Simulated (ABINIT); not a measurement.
# GaP (P6_3mc) in ABINIT: notebook

The runs below take GaP through relaxation of cell and atoms, single point, with PBE.

All numbers are computed with ABINIT 10.8.3 (patched build); they aren't measurements. Logs are shortened: lines on timing, memory, paths and dates and some standing lists are left out, and cuts for length are marked. The log counts tension as positive stress, the text compression.

## Step 1: The structure

Symmetry: P6_3mc, No. 186, hexagonal system. The conventional cell has a = 3.842 Å, b = 3.842 Å, c = 6.333 Å, α = 90.00°, β = 90.00°, γ = 120.00°. Ga (site symmetry 3m) is surrounded by 4 P at 2.36 to 2.37 Å. P (site symmetry 3m) is surrounded by 4 Ga at 2.36 to 2.37 Å.

Measurements of this composition are mostly on another form, of space group No. 216.

## Step 2: Relaxation of cell and atoms, PBE

The input, run.abi:

```
# Pseudopotentials
pp_dirpath "./"
pseudos "Ga.GGA_PBE-JTH.xml, P.GGA_PBE-JTH.xml"

# Structure
acell 7.2597965397 7.2597965398 11.9675084254
rprim
     1.0000000000     0.0000000000     0.0000000000
    -0.5000000000     0.8660254038     0.0000000000
     0.0000000000     0.0000000000     1.0000000000
ntypat 2
znucl 31 15
natom 4
typat 1 1 2 2
chkprim 0
chksymtnons 0
tolsym 1.0e-6
xred
            1/3            2/3   0.0000544900
            2/3            1/3   0.5000544900
            1/3            2/3   0.3739455100
            2/3            1/3   0.8739455100

# Plane-wave basis
ecut 15.0
pawecutdg 30.0
ecutsm 0.5

# k points
kptopt 1
ngkpt 6 6 3
nshiftk 1
shiftk 0.0 0.0 0.0

# Exchange and correlation
ixc 11

# Bands and occupations
nband 22
occopt 3
tsmear 0.05 eV

# SCF cycle
nstep 80
tolvrs 1.0e-12

# Output
iomode 3
prteig 0
prtebands 0
prtwf 0
prtden 0

# Relaxation
ionmov 22
optcell 2
ntime 50
tolmxf 2.0e-5
dilatmx 1.08
```

Potentials or basis: JTH PAW PBE v2.0.

Started as:

```console
> abinit run.abi > log 2>&1
```

run.abo:

```text
.Version 10.8.3 of ABINIT
 Symmetries : space group P6_3 m c (#186); Bravais hP (primitive hexag.)
================================================================================
 Values of the parameters that define the memory need of the present run
     intxc =       0    ionmov =      22      iscf =      17    lmnmax =      18
     lnmax =       6     mgfft =      48  mpssoang =       3    mqgrid =    3187
     natom =       4  nloc_mem =       2    nspden =       1   nspinor =       1
    nsppol =       1      nsym =      12    n1xccc =       1    ntypat =       2
    occopt =       3   xclevel =       2
       mpw =        1941          nfft =       43200          nkpt =          14
 PAW method is used; the additional fine FFT grid is defined by:
   mgfftf=        64    nfftf =    102400
================================================================================
================================================================================

--------------------------------------------------------------------------------
------------- Echo of variables that govern the present computation ------------
--------------------------------------------------------------------------------
 -outvars: echo values of preprocessed input variables --------
            acell      7.2597965397E+00  7.2597965398E+00  1.1967508425E+01 Bohr
              amu      6.97230000E+01  3.09737620E+01
          chkprim           0
      chksymtnons           0
          dilatmx      1.08000000E+00
             ecut      1.50000000E+01 Hartree
           ecutsm      5.00000000E-01 Hartree
           ionmov          22
              ixc          11
         kptrlatt        6    0    0      0    6    0      0    0    3
          kptrlen      3.59025253E+01
            natom           4
            nband          22
            ngfft          30      30      48
          ngfftdg          40      40      64
             nkpt          14
            nstep          80
             nsym          12
            ntime          50
           ntypat           2
           occopt           3
          optcell           2
        pawecutdg      3.00000000E+01 Hartree
         pawxcdev           0
           prtden           0
        prtebands           0
           prteig           0
            prtwf           0
            rprim      1.0000000000E+00  0.0000000000E+00  0.0000000000E+00
                      -5.0000000000E-01  8.6602540380E-01  0.0000000000E+00
                       0.0000000000E+00  0.0000000000E+00  1.0000000000E+00
          spgroup         186
           tolmxf      2.00000000E-05
           tolsym      1.00000000E-06
           tolvrs      1.00000000E-12
           tsmear      1.83746611E-03 Hartree
            typat      1  1  2  2
           useylm           1
           xangst     -1.7639547899E-11  2.2180174307E+00  3.4508150422E-04
[... 1253 lines left out ...]
 length scales=  7.340373301057  7.340373301257 12.090157414555 bohr
              =  3.884358267805  3.884358267911  6.397835775672 angstroms
 Fermi (or HOMO) energy (hartree) =   0.20398   Average Vxc (hartree)=  -0.33797
 Eigenvalues (hartree) for nkpt=  14  k points:
 kpt#   1, nband= 22, wtk=  0.00926, kpt=  0.0000  0.0000  0.0000 (reduced coord)
  -0.35878   -0.35612   -0.35595   -0.35595   -0.35547   -0.35547   -0.35320   -0.35320
  -0.35252   -0.35252   -0.27442   -0.20256   -0.06126    0.13610    0.13610    0.17380
   0.17990    0.17990    0.22688    0.23779    0.31501    0.31501
      occupation numbers for kpt#   1
   2.00000    2.00000    2.00000    2.00000    2.00000    2.00000    2.00000    2.00000
   2.00000    2.00000    2.00000    2.00000    2.00000    2.00000    2.00000    2.00000
   2.00000    2.00000    0.00001    0.00000    0.00000    0.00000
 prteigrs : prtvol=0 or 1, do not print more k-points.

--- !EnergyTerms
iteration_state     : {dtset: 1, itime: 10, icycle: 1, }
comment             : Components of total free energy in Hartree
kinetic             :  1.48326414038672E+01
hartree             :  5.61177230644356E+01
xc                  : -7.72374735337211E+00
Ewald energy        : -9.53589562613250E+01
psp_core            :  3.07092988238383E+00
local_psp           : -1.45958159084922E+02
PAW spherical_terms :  3.47304134206321E+00
internal            : -1.71546527006869E+02
'-kT*entropy'       : -3.97630845320322E-09
total_energy        : -1.71546527010846E+02
total_energy_eV     : -4.66801880564873E+03
...

--- !EnergyTermsDC
iteration_state     : {dtset: 1, itime: 10, icycle: 1, }
comment             : '"Double-counting" decomposition of free energy'
band_energy         : -7.21121658034266E+00
Ewald energy        : -9.53589562613250E+01
psp_core            :  3.07092988238383E+00
xc_dc               : -5.49614949840397E+01
PAW spherical_terms : -1.70857888319958E+01
internal            : -1.71546526775319E+02
'-kT*entropy'       : -3.97630845320322E-09
total_energy_dc     : -1.71546526779296E+02
total_energy_dc_eV  : -4.66801879934794E+03
...

--- !EnergyTermsWithPAWCore
iteration_state     : {dtset: 1, itime: 10, icycle: 1, }
comment             : 'Components of total free energy, including PAW core contributions'
Total energy        : -4.57234442785807E+03
Total energy DC     : -4.57234442762652E+03
Total energy (eV)   : -1.24419830276105E+05
Total energy DC (eV): -1.24419830269804E+05
...

 rms coord change=  5.2921E-05   atom, delta coord (reduced):
     1        0.000000000000      0.000000000000     -0.000091661738
     2        0.000000000000      0.000000000000     -0.000091661738
     3        0.000000000000      0.000000000000      0.000091661738
     4        0.000000000000      0.000000000000      0.000091661738

 Cartesian components of stress tensor (hartree/bohr^3)
  sigma(1 1)= -1.95807557E-08  sigma(3 2)=  0.00000000E+00
  sigma(2 2)= -1.95811013E-08  sigma(3 1)=  0.00000000E+00
  sigma(3 3)= -2.47006245E-09  sigma(2 1)=  4.32909734E-14

-Cartesian components of stress tensor (GPa)         [Pressure=  4.0828E-04 GPa]
- sigma(1 1)= -5.76085721E-04  sigma(3 2)=  0.00000000E+00
- sigma(2 2)= -5.76095889E-04  sigma(3 1)=  0.00000000E+00
- sigma(3 3)= -7.26717462E-05  sigma(2 1)=  1.27366441E-09

== END DATASET(S) ==============================================================
================================================================================

 -outvars: echo values of variables after computation  --------
            acell      7.3403733011E+00  7.3403733013E+00  1.2090157415E+01 Bohr
           etotal     -1.7154652678E+02
            fcart     -8.0701883242E-28 -4.6593254013E-28  1.9164114473E-06
                       3.6682674201E-28  2.1178751824E-28  1.9164114473E-06
                       7.3365348402E-29  4.2357503648E-29 -1.9164114473E-06
                       3.6682674201E-28  2.1178751824E-28 -1.9164114473E-06
            rprim      1.0000000000E+00  0.0000000000E+00  0.0000000000E+00
                      -4.9999999999E-01  8.6602540379E-01  0.0000000000E+00
                       0.0000000000E+00  0.0000000000E+00  1.0000000000E+00
           strten     -1.9580755679E-08 -1.9581101264E-08 -2.4700624488E-09
                       0.0000000000E+00  0.0000000000E+00  4.3290973430E-14
           xangst     -1.7835540264E-11  2.2426352916E+00 -2.3781867685E-04
                       1.9421791339E+00  1.1213176458E+00  3.1986800692E+00
                      -1.7835540264E-11  2.2426352916E+00  2.3930283988E+00
                       1.9421791339E+00  1.1213176458E+00  5.5919462866E+00
             xred      3.3333333333E-01  6.6666666667E-01 -3.7171738255E-05
                       6.6666666667E-01  3.3333333333E-01  4.9996282826E-01
                       3.3333333333E-01  6.6666666667E-01  3.7403717174E-01
                       6.6666666667E-01  3.3333333333E-01  8.7403717174E-01
 Calculation completed.
```

Wall time 5.9 min (1 thread of Arm Neoverse N1, shared host); peak memory 0.13 GiB.

What came out:

```yaml
Free_energy: -4668.0188 eV
Relaxed_volume: 20.90 Å³/atom
Relaxed_cell: a = 3.884 Å, b = 3.884 Å, c = 6.398 Å, α = 90.00°, β = 90.00°, γ = 120.00°
Space_group_after_relaxing_to_0.05_Å: P6_3mc (No. 186)
Energy_gained_by_relaxing: 5.4 meV/atom
Ionic_steps: 10
Pressure_after_relaxing: 0.0 GPa
Band_gap_on_the_k_mesh: 1.28 eV, direct
```

The path:
```
step  energy change (eV)  largest force (eV/Å)  pressure (GPa)  volume (Å³)
   1              0.0000                0.0060            2.66        80.94
   2             -0.0095                0.0014            1.95        81.60
   3             -0.0210                0.0565            0.08        83.53
   4             -0.0144                0.2578           -0.24        83.85
   5             -0.0212                0.0468            0.05        83.56
   6             -0.0212                0.0396            0.04        83.56
   7             -0.0214                0.0005            0.00        83.60
   8             -0.0214                0.0002            0.00        83.60
   9             -0.0214                0.0005            0.00        83.60
  10             -0.0214                0.0001            0.00        83.60
```

Final structure:
```
Ga P
1.0
     3.88436    0.00000    0.00000
    -1.94218    3.36395    0.00000
     0.00000    0.00000    6.39784
Ga P
2 2
Direct
  0.33333 0.66667 0.99996
  0.66667 0.33333 0.49996
  0.33333 0.66667 0.37404
  0.66667 0.33333 0.87404
```

Caveat: an odd mesh through Γ misses points on the zone boundary, where band edges often lie.

(Continued in part 2 of 2.)
